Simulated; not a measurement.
**PtSb (SbPt-type): zero-pressure volume and bulk modulus with RPBE**

What volume and stiffness does RPBE give for PtSb (SbPt-type)?

Method: DFT RPBE, scalar-relativistic, plane waves, PAW.

1 further run of the same task is left out (set aside as unsound or not needed). Runs told in other sessions of the task aren't counted.

### 1 The starting structure

Symmetry: P6_3/mmc, No. 194, hexagonal system. Conventional cell: a = 4.108 Å, b = 4.108 Å, c = 5.531 Å, α = 90.00°, β = 90.00°, γ = 120.00°. Sb (site symmetry -6m2) has 6 Pt at 2.75 Å in its first shell of neighbours. Pt (site symmetry -3m) has 6 Sb at 2.75 Å and 2 Pt at 2.77 Å in its first shell of neighbours.

As a file:

```
CELL_PARAMETERS angstrom
4.10788 0.00000 0.00000
-2.05394 3.55753 0.00000
0.00000 0.00000 5.53108
ATOMIC_POSITIONS crystal
Sb 0.33333 0.66667 0.25000
Sb 0.66667 0.33333 0.75000
Pt 0.00000 0.00000 0.00000
Pt 0.00000 0.00000 0.50000
```

An earlier run on this cell at PBE gave 8.48 GPa at 20.208 Å³/atom (6×6×4 mesh), a metal on this mesh. The cell is compressed at this level.

### 2 At the given cell

input.yaml

```yaml
crystal:
  lattice:
    - [4.107882388, 0.0, 0.0]
    - [-2.053941194, 3.5575305037, 0.0]
    - [0.0, 0.0, 5.5310770239]
  atoms:
    - { symbol: Sb, position: [0.3333333333, 0.6666666667, 0.25] }
    - { symbol: Sb, position: [0.6666666667, 0.3333333333, 0.75] }
    - { symbol: Pt, position: [0.0, 0.0, 0.0] }
    - { symbol: Pt, position: [0.0, 0.0, 0.5] }
basis:
  ecutwfc: 420
  ecutrho_ratio: 4
kpoints:
  mp_grid: { grid: [6, 6, 4] }
hamiltonian:
  xc: rpbe
scf:
  occupations: { method: gaussian, width: 0.05 }
output:
  forces: true
  stress: true
  eigenvalues: true
relax:
  f_tol: 0.02
  max_steps: 40
  cell: { stress_tol: 0.2, fix: [volume] }
```

Command:

```console
$ dft run input.yaml --threads 4 --pin off --max-ram 8192MiB --backend cpu --events-out ev --progress --plain --runs-dir out
```

The runs that follow: A step to a new volume; A step to a new volume; Volume × 0.98 of the new zero; Volume × 1.02 of the new zero; Volume × 0.96 of the new zero; Volume × 1.04 of the new zero.

**Question.** What will these runs give? Wanted: V0; B0; gap on the mesh.

The runs gave:

| quantity | value |
| --- | --- |
| V0 | 21.823 Å³/atom |
| B0 | 119 GPa |
| gap on the mesh | none (metal) |
| time in all | 30 s |

RPBE puts the minimum at 21.82 Å³/atom, +8.0 % from the cell given, which stood at 8.5 GPa under PBE, with a bulk modulus of 119 GPa. Against the measured lattice constant a of PtSb, 4.13 Å (a printed reference work, textbook), the calculated 4.220 Å is off by +2.2 %. The calculation is for 0 K without zero-point motion. The PAW datasets were made for PBE. Spin–orbit coupling is left out, though the cell holds Pt; in elements this heavy it can shift levels and gaps by tenths of an eV.

**Sources of the measured values.**

From a printed reference work, textbook, for a bulk crystal of PtSb: lattice constant a 4.13 Å.

Wall time of the runs with 4 atoms in the input, where recorded: RPBE fixed-volume relaxation (7 runs), 3 to 5.7 s each; PBE fixed-volume relaxation, 5.9 s. They ran on 4 threads of Arm Neoverse V1. Each time covers all that its run computed. The hosts were shared, so the times are rough. The program was a development build.
